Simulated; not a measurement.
# SiO2 (R32): band structure with PBEsol

Aim: the band structure of SiO2 with PBEsol.

All numbers are computed with an electronic-structure code; they aren't measurements. Logs are shortened: lines on timing, memory, paths and dates and some standing lists are left out, and cuts for length are marked.

## 1. The structure

Symmetry: R32, No. 155, trigonal system. The conventional cell has a = 7.951 Å, b = 7.951 Å, c = 7.850 Å, α = 90.00°, β = 90.00°, γ = 120.00°. Si (site symmetry 2) is surrounded by 4 O at 1.61 to 1.62 Å. Around O (site symmetry 2) lie 2 Si at 1.61 Å. Around O (site symmetry 2) lie 2 Si at 1.62 Å.

The cell comes from a database or a generator and needn't be the stable form of this composition.

## 2. Band structure, PBEsol

File input.yaml:

```yaml
crystal:
  lattice:
    - [3.9755720963, 2.29529762, 2.6165425814]
    - [-3.9755720963, 2.29529762, 2.6165425814]
    - [0.0, -4.59059524, 2.6165425814]
  atoms:
    - { symbol: Si, position: [0.28432908, 0.5, 0.71567092] }
    - { symbol: Si, position: [0.5, 0.71567092, 0.28432908] }
    - { symbol: Si, position: [0.71567092, 0.28432908, 0.5] }
    - { symbol: O, position: [0.333518335, 0.666481665, 0.0] }
    - { symbol: O, position: [0.666481665, 0.0, 0.333518335] }
    - { symbol: O, position: [0.0, 0.333518335, 0.666481665] }
    - { symbol: O, position: [0.69051177, 0.5, 0.30948823] }
    - { symbol: O, position: [0.5, 0.30948823, 0.69051177] }
    - { symbol: O, position: [0.30948823, 0.69051177, 0.5] }
hamiltonian:
  xc: pbesol
  pseudopotentials: { kind: paw }
kpoints:
  mp_grid: { grid: [5, 5, 5] }
  band_path:
    path:
      - [0.0, 0.0, 0.0]
      - [0.4416253284, -0.5583746716, 0.4416253284]
      - [0.5, -0.5, 0.5]
      - [0.3832506568, 0.3832506568, 0.3832506568]
      - [0.0, 0.0, 0.0]
      - [0.5, -0.5, 0.0]
      - [0.5583746716, -0.4416253284, -0.4416253284]
      - [0.6167493432, -0.3832506568, -0.3832506568]
      - [0.5, 0.0, 0.0]
      - [0.5, -0.5, 0.5]
    npoints: 10
scf:
  occupations: { method: fermi_dirac, width: 0.05 }
  n_extra_bands: 22
output:
  forces: true
  stress: true
  eigenvalues: true
  fatbands: true
  write_density: true
  write_potential: true
  elf: true
  volumetric_format: npy
```

Potentials or basis: built-in PAW.

Launch:

```
> dft run input.yaml --threads 4 --pin off --max-ram 11264MiB --backend cpu --events-out ev --progress --plain --runs-dir out
```

The program printed:

```text
Warning: RAYON_NUM_THREADS=4 ignored (pool sized by the plan → 4); use --threads N
scf.n_extra_bands = 22 over 24 filled bands (N_el = 48.0): the run solves 46 bands
Engine: dft, aarch64-unknown-linux-gnu
Pseudopotentials: kind: paw
Pseudopotential: Si, paw, valence charge 4, recommended cutoff 420 eV (normal), Si.paw
Pseudopotential: O, paw, valence charge 6, recommended cutoff 420 eV (normal), O.paw
Functional definition: PBEsol
  exchange = pbesol_x
  correlation = pbesol_c
Crystal: 9 atoms, lattice volume = 143.258 Å³
Basis set: ecut = 420 eV, 2799 PW (Γ), exchange–correlation on 72×72×72 points (8 copies of the dense FFT grid, shifted against one another)
Bands: 46, of which v1, the nominal top of the filled ones, is band 24 counted from 1 (23 counted from 0)
Symmetry: 6 space group operations
Space group: R32 (ITA 155), of the structure as read, at distance tolerance 5.2e-5 Å
k-points: 19 of 125 (time reversal used)
Non-local potential: Si, projectors of the file, l = 0: 2, l = 1: 2, l = 2: 2
Non-local potential: O, projectors of the file, l = 0: 2, l = 1: 2, l = 2: 1
PAW form: soft (Blöchl's): semilocal exchange-correlation on the pseudo side does not see the compensation charge
PAW frozen core: Si, regenerated for the run's functional, and the local potential with it (the file was generated under x = pbe(κ = 0.804, μ = 0.2195149727645171), c = pbe(β = 0.06672455060314922))
PAW frozen core: O, regenerated for the run's functional, and the local potential with it (the file was generated under x = pbe(κ = 0.804, μ = 0.2195149727645171), c = pbe(β = 0.06672455060314922))
PAW one-centre angular grid: Si, 110 points (default); XC on 64 Gauss nodes
PAW one-centre angular grid: O, 110 points (default); XC on 64 Gauss nodes
Initial density: superposition of atomic densities (neutral atoms: chi_scale 0, normalization atom), corrected by the library's trained network
Initial wavefunctions: pseudopotential atomic-orbital guess
Functional: x = pbesol(κ = 0.804, μ = 0.12345679012345678), c = pbesol(β = 0.046)
SCF iter   1: F=—  HF=-5239.662709 eV  |F-HF|=—  |Δ(HF+E_count)|=         —  Δρ=1.12e-2  dr2=1.35e-1  ethr=1.77e-3  ⟨swp⟩=6.0  Hψ=4586  notcnv=0  defer=146
preconditioner: auto → Resta (q_TF=auto, 2.274 Å⁻¹)  ε∞=2.3  [insulator: Δε(μ)=5.577 eV  Ē_g=19.025 eV  σ=0.050 eV  W_gap=1.00  n_scr=24 (ndim 8)  ℏωp=21.5 eV  f_vac=0.297  D(μ)=0.00/eV (n_scr^D=0)  ε∞_Penn≈2.3]
SCF iter   2: F=—  HF=-5239.626128 eV  |F-HF|=—  |Δ(HF+E_count)|=   3.66e-2  Δρ=2.07e-3  dr2=2.65e-3  ethr=2.80e-4  ⟨swp⟩=2.9  Hψ=1576  notcnv=0  defer=303
SCF iter   3: F=—  HF=-5239.626025 eV  |F-HF|=—  |Δ(HF+E_count)|=   1.03e-4  Δρ=6.77e-4  dr2=4.27e-4  ethr=5.52e-6  ⟨swp⟩=2.0  Hψ=913  notcnv=0  defer=303
SCF iter   4: F=—  HF=-5239.626420 eV  |F-HF|=—  |Δ(HF+E_count)|=   3.95e-4  Δρ=1.03e-4  dr2=1.46e-5  ethr=8.90e-7  ⟨swp⟩=2.9  Hψ=1182  notcnv=0  defer=303
SCF iter   5: F=—  HF=-5239.626147 eV  |F-HF|=—  |Δ(HF+E_count)|=   2.73e-4  Δρ=5.60e-5  dr2=3.56e-6  ethr=3.04e-8  ⟨swp⟩=2.0  Hψ=913  notcnv=0  defer=303
SCF iter   6: F=—  HF=-5239.626147 eV  |F-HF|=—  |Δ(HF+E_count)|=   6.07e-8  Δρ=1.59e-5  dr2=3.56e-7  ethr=7.42e-9  ⟨swp⟩=2.0  Hψ=911  notcnv=0  defer=303
SCF iter   7: F=-5239.626147 eV  HF=-5239.626147 eV  |F-HF|=1.88e-8  |Δ(HF+E_count)|=   1.83e-7  Δρ=2.95e-6  dr2=1.81e-8  ethr=2.08e-10  ⟨swp⟩=18.6  Hψ=7289  notcnv=0
SCF 1 converged in 7 iterations: F = -5239.626147 eV  dr2 = 1.81e-8
NSCF: frozen V_eff on 91 k-points
WARN: The input density's exchange-correlation potential varies sharply where the density is thin. Do not read a vacuum level from v_tot or v_xc, or from such a field of the output density. On a cell that repeats whose density bears no net charge and no dipole along the vacuum's axis use v_es (v_loc + v_h of the components); under efield.dipole_correction with no amplitude use v_es + v_field, which holds any external_charges[].barrier, or the levels of the report's work_function block, which leave it out; under a non-zero efield.amplitude the vacuum is tilted and has no level; on a cell that repeats and bears such a dipole with no correction it is tilted too, and efield.dipole_correction with no amplitude gives each side of its ramp a level where efield: is served; in a cell that repeats whose density bears a net charge (total_charge, or a fill off its count) it is curved and has none; of a slab under crystal.periodic whose density bears no net charge use v_es, which has a level on each side, short of where the two are joined; of another it falls or rises all the way out and has none; of a slab beside external_charges read slab_vacuum_level instead, which it has where they leave it neutral. The grid or the basis barely resolves most such structure, and the values can differ between equally converged runs; as a rule a tighter scf.convergence.dr2_threshold does not remove it. Where the density itself ripples (under the LDA too) a higher basis.ecutwfc lessens it. The files hold the spikes' plane waves up to the density's cutoff. Files: v_tot and the like, and their columns of v_z.tsv (output.write_potential); v_xc and the like, and their columns of v_comp_z.tsv (output.write_potential_components); where files of the output density stand in their place, no point of their own thin density is over the threshold below, and this is of outcome.potential() and, of a run that writes arrays (npy), the arrays of these names. Measured: with its Gaussian average of σ = 0.25 Å subtracted twice, the exchange-correlation potential is over 0.1 eV at 2 of the grid points where the equally averaged density (valence and model cores) is under 1e-3 e/Å³, and 2.78 eV at the most among them, at an averaged density of 9.6e-4 e/Å³. See output.write_potential in the manual, Limitations
SCF converged after 7 iterations
Free energy (F): -5239.626147 eV
Harris-Foulkes:  -5239.626147 eV  (|F-HF|=1.88e-8)
Internal energy: -5239.626147 eV  (E = F + TS)
E sigma→0 (E₀):  -5239.626147 eV
Fermi energy:    3.196995 eV
--- Per-component energies (eV) ---
  E_band       = -311.217035
  E_kinetic    = 1204.555561
  E_local      = -3839.760872  (includes V_loc(G=0)·N_el)
  E_nonlocal   = 363.678673
  E_hartree    = 1448.271525
  E_xc         = -605.134379
  E_vxc        = -706.523467  (∫ρ·V_xc dr)
  E_paw        = -2417.851280  (= ΣΔE_a)
  E_vpaw       = -229.727242  (= ΣTr[D̂ρ^β])
  E_aug_tail   = 0.015496  (compensation charges beyond the density's cutoff)
  E_ewald      = -1393.707279
  E_core_change = 0.306409  (= ΣΔE_core)
  E_smearing   = -0.000000  (= −TS)
  E_closure    = -0.000000  (closes the sum)
  Σ components = -5239.626147   (vs F -5239.626147, Δ=0.00e0)
--- Forces (eV/Å), atoms counted from 1 ---
  atom   1  Si     0.10505241     0.18195610     0.00000000
  atom   2  Si     0.10505241    -0.18195610     0.00000000
  atom   3  Si    -0.21010481     0.00000000     0.00000000
  atom   4  O     -0.18327824     0.00000000     0.00000000
  atom   5  O      0.09163912     0.15872361     0.00000000
  atom   6  O      0.09163912    -0.15872361     0.00000000
  atom   7  O      0.13013247     0.22539605     0.00000000
  atom   8  O      0.13013247    -0.22539605    -0.00000000
  atom   9  O     -0.26026494     0.00000000     0.00000000
  max |Σ_I F_I| component: 5.55e-17 eV/Å
--- Stress (GPa, compression-positive) ---
        1.939896      -0.000000      -0.000000
       -0.000000       1.939896       0.000000
       -0.000000       0.000000       2.057977
  P = ⅓ Tr σ = 1.9793 GPa (19.793 kbar)
--- Band table (eV; the first three rows and the last of 19) ---
  k-point 0: bands = ["-19.0230", "-17.4416", "-17.4416", "-17.0035", "-16.8379", "-16.8379", "-8.0185", "-8.0185", "-5.3807", "-4.6766", "-4.6766", "-4.2778", "-3.4560", "-2.3392", "-2.3392", "-1.5553", "-1.4923", "-1.4923", "-1.4368", "-0.5526", "-0.5526", "-0.0909", "-0.0909", "0.2476", "5.9916", "9.5384", "9.5838", "9.6674", "9.6674", "10.4505", "10.4505", "11.3275", "11.3713", "11.4186", "11.4186", "13.5386", "13.5386", "14.3263", "14.3263", "14.7540", "15.4369", "15.8094", "15.8094", "16.1141", "16.6145", "16.9382"]
  k-point 1: bands = ["-18.9548", "-17.7337", "-17.2526", "-16.9878", "-16.8826", "-16.7934", "-8.3392", "-7.4994", "-5.3759", "-4.7904", "-4.6272", "-4.3405", "-3.4371", "-2.3909", "-2.2455", "-1.7576", "-1.4971", "-1.4790", "-1.3741", "-0.6015", "-0.5383", "-0.3305", "0.0530", "0.1696", "6.3614", "9.1979", "9.4561", "9.8386", "9.9482", "10.4181", "10.7551", "11.2357", "11.3702", "11.4964", "11.7243", "13.1071", "13.3695", "14.2432", "14.2553", "14.9138", "15.3974", "15.4835", "15.6927", "15.8475", "16.4390", "16.8613"]
  k-point 2: bands = ["-18.8074", "-18.0167", "-17.1809", "-16.9508", "-16.8906", "-16.7898", "-8.4824", "-6.9476", "-5.4333", "-4.9212", "-4.6077", "-4.4619", "-3.4115", "-2.4430", "-2.1364", "-2.0289", "-1.4461", "-1.4157", "-1.3487", "-0.7283", "-0.5803", "-0.5111", "-0.0051", "0.2022", "7.2489", "8.4791", "9.1369", "9.8658", "10.4556", "10.6678", "11.2220", "11.3285", "11.4752", "11.7528", "11.9624", "12.5573", "13.0309", "13.5372", "14.3252", "14.7958", "15.1335", "15.3335", "15.5583", "15.7389", "16.6668", "17.2905"]
  k-point 18: bands = ["-18.3810", "-18.0458", "-17.8248", "-16.9527", "-16.8045", "-16.7853", "-7.4907", "-6.6645", "-6.0459", "-5.1730", "-4.6703", "-4.4969", "-3.3924", "-2.5530", "-2.1381", "-2.1010", "-1.8223", "-1.1076", "-0.9719", "-0.7096", "-0.6853", "-0.6396", "-0.4623", "-0.3231", "8.7168", "9.1873", "9.6813", "9.8687", "10.3840", "10.5835", "10.8573", "11.5000", "12.1359", "12.2189", "12.4705", "12.6627", "12.7749", "12.8858", "13.2825", "13.8803", "14.8420", "15.3372", "15.9586", "16.2826", "17.0197", "17.3025"]
```

Wall time 22 s (4 threads of Arm Neoverse V1, shared host); peak memory 0.64 GiB.

Results:

```yaml
Free_energy: -5239.6261 eV
Pressure: 2.0 GPa
Largest_force: 0.260 eV/Å
Band_gap_on_the_k_mesh: 5.72 eV, indirect (least direct gap 5.74 eV)
Band_gap_along_the_path: 5.72 eV, indirect (least direct gap 5.74 eV)
```

Forces on the atoms (eV/Å):
```
Si   0.105  0.182  0.000
Si   0.105 -0.182  0.000
Si  -0.210  0.000  0.000
O   -0.183  0.000  0.000
O    0.092  0.159  0.000
O    0.092 -0.159  0.000
O    0.130  0.225  0.000
O    0.130 -0.225  0.000
O   -0.260  0.000  0.000
```

Levels at the corners of the path, in eV from the valence-band top:
```
point  band 22  band 23  band 24  band 25  band 26  band 27
    Γ    -0.36    -0.36    -0.02     5.72     9.27     9.31
    P    -0.92    -0.91    -0.61     8.79     9.00     9.25
    Z    -0.98    -0.78    -0.78     8.83     9.21     9.40
    Q    -0.93    -0.73    -0.40     8.71     8.73     9.14
    Γ    -0.36    -0.36    -0.02     5.72     9.27     9.31
    F    -0.81    -0.46    -0.17     8.01     8.60     8.91
   P1    -0.92    -0.91    -0.61     8.79     9.00     9.25
   Q1    -0.93    -0.73    -0.40     8.71     8.73     9.14
    L    -0.80    -0.29    -0.06     7.32     7.88     8.83
    Z    -0.98    -0.78    -0.78     8.83     9.21     9.40
```

Caveat: the pressure holds a Pulay correction of +0.5 GPa for the finite cutoff; the PAW data sets come from PBE, with cores solved anew for the run's functional, which leaves a small shift of forces and pressure.
